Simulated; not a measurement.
# Os (Fm-3m): notebook, part 2 of 2

Earlier steps stand in the parts before.

## 3. Single point, SVWN5, collinear spin, ferromagnetic start, 13.83 Å³/atom (volume scaled by 0.94)

Input file input.yaml:

```yaml
crystal:
  lattice:
    - [0.0, 1.9052949815, 1.9052949815]
    - [1.9052949815, 0.0, 1.9052949815]
    - [1.9052949815, 1.9052949815, 0.0]
  atoms:
    - { symbol: Os, position: [0.0, 0.0, 0.0], spin: 1.0 }
kpoints:
  mp_grid: { grid: [12, 12, 12] }
scf:
  occupations: { method: methfessel_paxton, width: 0.05 }
hamiltonian:
  xc: { exchange: slater, correlation: vwn5 }
  pseudopotentials:
    kind: all_electron
    lapw: { basis_error: 0.001 }
    nuclear_model: point
magnetization:
  spin_polarized: true
output:
  forces: true
  stress: true
  eigenvalues: true
```

Potentials or basis: all-electron LAPW, point nuclei.

On the command line:

```console
$ dft run input.yaml --threads 1 --pin off --max-ram 2560MiB --backend cpu --events-out ev --progress --plain --runs-dir out
```

Log:

```text
Warning: RAYON_NUM_THREADS=1 ignored (pool sized by the plan → 1); use --threads N
LAPW: plane waves up to 8.718 Å⁻¹, error target 1.0e-3 eV per atom; small_component_spin mean_spin; Os in spheres of 1.347 Å, 40 of its electrons in bands, Dirac shells [] (how accurate: hamiltonian.pseudopotentials.lapw.basis_error, Limitations)
Engine: dft, x86_64-unknown-linux-gnu
Pseudopotentials: kind: all_electron
Pseudopotential: Os, LAPW, valence charge 40, lapw/all_electron/scalar/Os, Koelling and Harmon's equation, point nucleus
Functional definition: unnamed
  exchange = slater_x
  correlation = vwn5_c
Crystal: 1 atoms, lattice volume = 13.833 Å³
Basis set: ecut = 289.5707037544982 eV, 169 PW (Γ), exchange–correlation at level 2
Bands: 25, of which v1, the nominal top of the filled ones, is band 20 counted from 1 (19 counted from 0)
Symmetry: 48 space group operations
Space group: Fm-3m (ITA 225), of the structure as read, at distance tolerance 2.4e-5 Å
Magnetic group: BNS 225.116 (UNI 1618), of the structure as read, at distance tolerance 2.4e-5 Å
k-points: 72 of 1728
Non-local potential: Os, projectors of the file, none
Initial density: superposition of atomic densities (chi_scale 0.1, normalization cell)
Starting moments: Σ|m| = 1 μB on 1 of 1 site
Initial wavefunctions: plane waves of lowest kinetic energy (no species holds an atomic orbital)
Functional: x = slater, c = vwn5
iter 1 solved again at ethr=6.08e-5 eV; its pass at ethr=1.00e-1 eV (dr2=2.43e-2 eV) is discarded
SCF iter   1: F=—  HF=-469244.527275 eV  |F-HF|=—  |Δ(HF+E_count)|=         —  Δρ=4.13e-2 (↑4.13e-2 ↓3.55e-2)  dr2=2.46e-2  dr2_m=1.74e-1  M=0.040 μB ∫|m|=0.054 μB  β_m=0.30  ethr=6.08e-5  ⟨swp⟩=3.1  Hψ=23284  notcnv=0
Mixer restart at iter 1: flushing history
[... 15 lines left out ...]
this state was not tested for a lower state beside it, because cold or Methfessel-Paxton smearing, or corrected tetrahedra, fill the levels in a way that the test cannot read (fill_not_monotonic; see scf.lower_state_search)
SCF converged after 10 iterations
Magnetization: 0.0000 μB (20.0000 up, 20.0000 down)
Absolute magnetization: 0.0000 μB (∫|ρ↑−ρ↓|)
Spin contamination: 0.0000 ħ² per cell (⟨S²⟩ above its minimum at these occupations)
Per-site moments (μB) at R_I (Å): [(2.3484442124299676e-7, 1.3472469815038013)]
Free energy (F): -469244.463284 eV
Harris-Foulkes:  -469244.463284 eV  (|F-HF|=5.82e-11)
Internal energy: -469244.463303 eV  (E = F + TS)
E sigma→0 (E₀):  -469244.463289 eV
Entropy (-TS):   0.000018 eV (0.018 meV/atom)
Fermi energy:    32.768845 eV
--- Per-component energies (eV) ---
  E_band       = -2500.209505
  E_kinetic    = 529415.211953
  E_xc         = -8993.211896
  E_electrostatic = -989666.463359  (all electrons and nuclei)
  E_smearing   = 0.000018  (= −TS)
  E_closure    = 0.000000  (closes the sum)
  E_atoms      = -469232.107489  (free atoms, spherical and without spin; not in F)
  Σ components = -469244.463284   (vs F -469244.463284, Δ=0.00e0)
  Basis errors (estimates in eV, not in F): energy 2.2e-4 per atom: plane waves 1.9e-4 (9.6e-5 summed), levels above the bands 0.0e0, relativity 1.1e-8, radial functions 3.3e-5, core shells 1.0e-6; eigenvalues (radial functions only) 3.4e-6; not estimated: angular momenta, meshes, grids; target (lapw.basis_error) 1.0e-3; muffin-tin radii Os 1.347 Å
--- Forces (eV/Å), atoms counted from 1 ---
  atom   1  Os    -0.00000000     0.00000000    -0.00000000
  max |Σ_I F_I| component: 7.89e-31 eV/Å
--- Stress (GPa, compression-positive) ---
       -3.546113      -0.000000       0.000000
       -0.000000      -3.546113      -0.000000
        0.000000      -0.000000      -3.546113
  P = ⅓ Tr σ = -3.5461 GPa (-35.461 kbar)
--- Band table (eV; the first three rows and the last of 144) ---
  k-point 0 ↑: bands = ["-234.3140", "-234.3140", "-234.3140", "-234.2947", "-234.2947", "-53.8780", "-14.3543", "-14.3218", "-14.3218", "-14.3218", "-14.3159", "-14.3159", "-14.3159", "-12.6437", "-12.6437", "-12.6437", "21.7509", "29.6064", "29.6064", "29.6064", "32.7400", "32.7400", "46.0427", "51.7897", "51.7897"]
  k-point 1 ↑: bands = ["-234.3140", "-234.3140", "-234.3140", "-234.2947", "-234.2947", "-53.8709", "-14.3534", "-14.3219", "-14.3212", "-14.3212", "-14.3172", "-14.3172", "-14.3158", "-12.7239", "-12.6543", "-12.6543", "22.0816", "29.4098", "29.7522", "29.7522", "32.6331", "32.6331", "46.6463", "50.5385", "52.3708"]
  k-point 2 ↑: bands = ["-234.3140", "-234.3140", "-234.3140", "-234.2947", "-234.2947", "-53.8516", "-14.3512", "-14.3221", "-14.3214", "-14.3214", "-14.3188", "-14.3188", "-14.3157", "-12.9393", "-12.6829", "-12.6829", "22.9787", "29.0161", "30.0468", "30.0468", "32.5178", "32.5178", "47.7836", "48.9074", "54.0084"]
  k-point 71 ↓: bands = ["-234.3140", "-234.3140", "-234.3140", "-234.2947", "-234.2947", "-53.7368", "-14.3375", "-14.3356", "-14.3356", "-14.3298", "-14.3151", "-14.3151", "-14.3135", "-13.3868", "-13.3868", "-13.0725", "26.7958", "28.4485", "28.4485", "31.8367", "35.9251", "42.2125", "42.9719", "42.9719", "47.6622"]
```

It took 36 s on 1 thread of Intel Xeon Platinum 8259CL at 2.50GHz (Skylake/Cascade Lake), shared host; peak memory 0.49 GiB.

What came out:

| Item | Value |
| --- | --- |
| Free energy | -469244.4633 eV |
| Pressure | -3.5 GPa |
| Band gap on the k mesh | none (metal or under the smearing width) |
| Net moment | 0.00 μB per cell |
| Absolute moment | 0.00 μB per cell |

Caveat: the starting moments weren't kept.

## 4. Single point, SVWN5, collinear spin, ferromagnetic start, 14.13 Å³/atom (volume scaled by 0.96)

input.yaml, as its differences from that of step 3:

```diff
@@ -2,5 +2,5 @@
   lattice:
-    - [0.0, 1.9052949815, 1.9052949815]
-    - [1.9052949815, 0.0, 1.9052949815]
-    - [1.9052949815, 1.9052949815, 0.0]
+    - [0.0, 1.9187129938, 1.9187129938]
+    - [1.9187129938, 0.0, 1.9187129938]
+    - [1.9187129938, 1.9187129938, 0.0]
   atoms:
```

On the command line:

```console
$ dft run input.yaml --threads 1 --pin off --max-ram 2560MiB --backend cpu --events-out ev --progress --plain --runs-dir out
```

It took 31 s on 1 thread of Intel Xeon Platinum 8259CL at 2.50GHz (Skylake/Cascade Lake), shared host; peak memory 0.49 GiB.

The run converged. Its results:

```
Free energy            : -469244.4488 eV
Pressure               : -12.0 GPa
Band gap on the k mesh : none (metal or under the smearing width)
Net moment             : 0.00 μB per cell
Absolute moment        : 0.00 μB per cell
```

Caveat: the starting moments weren't kept.

## 5. Single point, SVWN5, collinear spin, ferromagnetic start, 14.42 Å³/atom (volume scaled by 0.98)

input.yaml, as its differences from that of step 4:

```diff
@@ -2,5 +2,5 @@
   lattice:
-    - [0.0, 1.9187129938, 1.9187129938]
-    - [1.9187129938, 0.0, 1.9187129938]
-    - [1.9187129938, 1.9187129938, 0.0]
+    - [0.0, 1.9319459154, 1.9319459154]
+    - [1.9319459154, 0.0, 1.9319459154]
+    - [1.9319459154, 1.9319459154, 0.0]
   atoms:
```

On the command line:

```console
$ dft run input.yaml --threads 1 --pin off --max-ram 2560MiB --backend cpu --events-out ev --progress --plain --runs-dir out
```

Wall time 40 s (1 thread of Intel Xeon Platinum 8259CL at 2.50GHz (Skylake/Cascade Lake), shared host); peak memory 0.49 GiB.

The run converged. Its results:

```
Free energy            : -469244.4196 eV
Pressure               : -19.5 GPa
Band gap on the k mesh : none (metal or under the smearing width)
Net moment             : 0.00 μB per cell
Absolute moment        : 0.00 μB per cell
```

Caveat: the starting moments weren't kept.

## 6. Single point, SVWN5, collinear spin, ferromagnetic start, 14.72 Å³/atom

input.yaml, as its differences from that of step 5:

```diff
@@ -2,5 +2,5 @@
   lattice:
-    - [0.0, 1.9319459154, 1.9319459154]
-    - [1.9319459154, 0.0, 1.9319459154]
-    - [1.9319459154, 1.9319459154, 0.0]
+    - [0.0, 1.945, 1.945]
+    - [1.945, 0.0, 1.945]
+    - [1.945, 1.945, 0.0]
   atoms:
```

Potentials or basis: all-electron LAPW, point nuclei.

On the command line:

```console
$ dft run input.yaml --threads 1 --pin off --max-ram 2560MiB --backend cpu --events-out ev --progress --plain --runs-dir out
```

Wall time 31 s (1 thread of Intel Xeon Platinum 8259CL at 2.50GHz (Skylake/Cascade Lake), shared host); peak memory 0.48 GiB.

Results (log left out):

```yaml
Free_energy: -469244.3775 eV
Pressure: -26.2 GPa
Band_gap_on_the_k_mesh: none (metal or under the smearing width)
Net_moment: 0.00 μB per cell
Absolute_moment: 0.00 μB per cell
```

Caveat: the starting moments weren't kept.

## 7. Single point, SVWN5, collinear spin, ferromagnetic start, 15.01 Å³/atom (volume scaled by 1.02)

input.yaml, as its differences from that of step 6:

```diff
@@ -2,5 +2,5 @@
   lattice:
-    - [0.0, 1.945, 1.945]
-    - [1.945, 0.0, 1.945]
-    - [1.945, 1.945, 0.0]
+    - [0.0, 1.9578811701, 1.9578811701]
+    - [1.9578811701, 0.0, 1.9578811701]
+    - [1.9578811701, 1.9578811701, 0.0]
   atoms:
```

On the command line:

```console
$ dft run input.yaml --threads 1 --pin off --max-ram 2560MiB --backend cpu --events-out ev --progress --plain --runs-dir out
```

Wall time 33 s (1 thread of Intel Xeon Platinum 8259CL at 2.50GHz (Skylake/Cascade Lake), shared host); peak memory 0.48 GiB.

The run converged. Its results:

```yaml
Free_energy: -469244.3240 eV
Pressure: -32.0 GPa
Band_gap_on_the_k_mesh: none (metal or under the smearing width)
Net_moment: 0.00 μB per cell
Absolute_moment: 0.00 μB per cell
```

Caveat: the starting moments weren't kept.

## 8. Single point, SVWN5, collinear spin, ferromagnetic start, 15.30 Å³/atom (volume scaled by 1.04)

input.yaml, as its differences from that of step 7:

```diff
@@ -2,5 +2,5 @@
   lattice:
-    - [0.0, 1.9578811701, 1.9578811701]
-    - [1.9578811701, 0.0, 1.9578811701]
-    - [1.9578811701, 1.9578811701, 0.0]
+    - [0.0, 1.9705950404, 1.9705950404]
+    - [1.9705950404, 0.0, 1.9705950404]
+    - [1.9705950404, 1.9705950404, 0.0]
   atoms:
```

On the command line:

```console
$ dft run input.yaml --threads 1 --pin off --max-ram 2560MiB --backend cpu --events-out ev --progress --plain --runs-dir out
```

It took 28 s on 1 thread of Intel Xeon Platinum 8259CL at 2.50GHz (Skylake/Cascade Lake), shared host; peak memory 0.49 GiB.

It converged, with:

```
Free energy            : -469244.2603 eV
Pressure               : -37.1 GPa
Band gap on the k mesh : none (metal or under the smearing width)
Net moment             : 0.00 μB per cell
Absolute moment        : 0.00 μB per cell
```

Caveat: the starting moments weren't kept.

## 9. Single point, SVWN5, collinear spin, ferromagnetic start, 15.60 Å³/atom (volume scaled by 1.06)

input.yaml, as its differences from that of step 8:

```diff
@@ -2,5 +2,5 @@
   lattice:
-    - [0.0, 1.9705950404, 1.9705950404]
-    - [1.9705950404, 0.0, 1.9705950404]
-    - [1.9705950404, 1.9705950404, 0.0]
+    - [0.0, 1.9831469396, 1.9831469396]
+    - [1.9831469396, 0.0, 1.9831469396]
+    - [1.9831469396, 1.9831469396, 0.0]
   atoms:
```

Potentials or basis: all-electron LAPW, point nuclei.

On the command line:

```console
$ dft run input.yaml --threads 1 --pin off --max-ram 2560MiB --backend cpu --events-out ev --progress --plain --runs-dir out
```

It took 28 s on 1 thread of Intel Xeon Platinum 8259CL at 2.50GHz (Skylake/Cascade Lake), shared host; peak memory 0.49 GiB.

Results (log left out):

```yaml
Free_energy: -469244.1879 eV
Pressure: -41.7 GPa
Band_gap_on_the_k_mesh: none (metal or under the smearing width)
Net_moment: 0.00 μB per cell
Absolute_moment: 0.00 μB per cell
```

Caveat: the starting moments weren't kept.

## 10. Equation of state, SVWN5, collinear spin, ferromagnetic start

Potentials or basis: all-electron LAPW, point nuclei.

This step only gathers the single runs of the series.

What came out:

| Item | Value |
| --- | --- |
| Equilibrium volume | 13.72 Å³/atom (rough: see the caveat) |
| Bulk modulus | 443 GPa (rough) |

Energy against volume, from the lowest point:
```tsv
volume (Å³/atom)	energy (meV/atom)
13.833	0.00
14.127	14.49
14.422	43.65
14.716	85.77
15.010	139.33
15.305	202.95
15.599	275.43
```

Caveat: the minimum lies near or beyond the end of the volumes run; the starting moments weren't kept. The run has no spin-orbit coupling, so splittings on Os are missing.

## 11. For comparison

An earlier run on the cell as given: functional PBE; potentials or basis all-electron LAPW, scalar-relativistic; cutoff 275 eV (chosen from the basis error); basis error allowed 0.001 eV/atom; k mesh 12 × 12 × 12; occupations fermi-dirac, width 0.05 eV; no spin polarisation.

- Pressure: -10.0 GPa
- Band gap on the k mesh: none (metal or under the smearing width)

## 12. The runs side by side

```tsv
task	level	potentials or basis	spin	U	k mesh	cutoff (eV)	smearing	start of the occupations	double counting	hubbard projectors	basis error allowed	pressure (GPa)
projected density of states	PBE+U	all-electron LAPW, relativistic spinors	SOC, no magnetisation	Os d U = 3.5 eV	9 × 9 × 9	255	fermi-dirac 0.01 eV	auto	fll	ortho-atomic	0.002 eV/atom	-9.3
equation of state	SVWN5	all-electron LAPW, point nuclei	collinear, ferromagnetic start	-	12 × 12 × 12	-	methfessel-paxton 0.05 eV	-	-	-	0.001 eV/atom	-
single point	PBE	all-electron LAPW, scalar-relativistic	off	-	12 × 12 × 12	275	fermi-dirac 0.05 eV	-	-	-	0.001 eV/atom	-10.0
```

Alike in all rows: cell as given.

Caveats: U is the effective U less J, on atomic orbitals that reach past the spheres (some runs); the k mesh is thin for a metal, which can move the energy by tens of meV per atom (some runs); U without spin polarisation on a metal has little footing (some runs); the U is typed as a test and isn't derived for this compound (some runs); the minimum lies near or beyond the end of the volumes run (some runs); the starting moments weren't kept (some runs).

Compare energies only between runs with the same functional and basis.
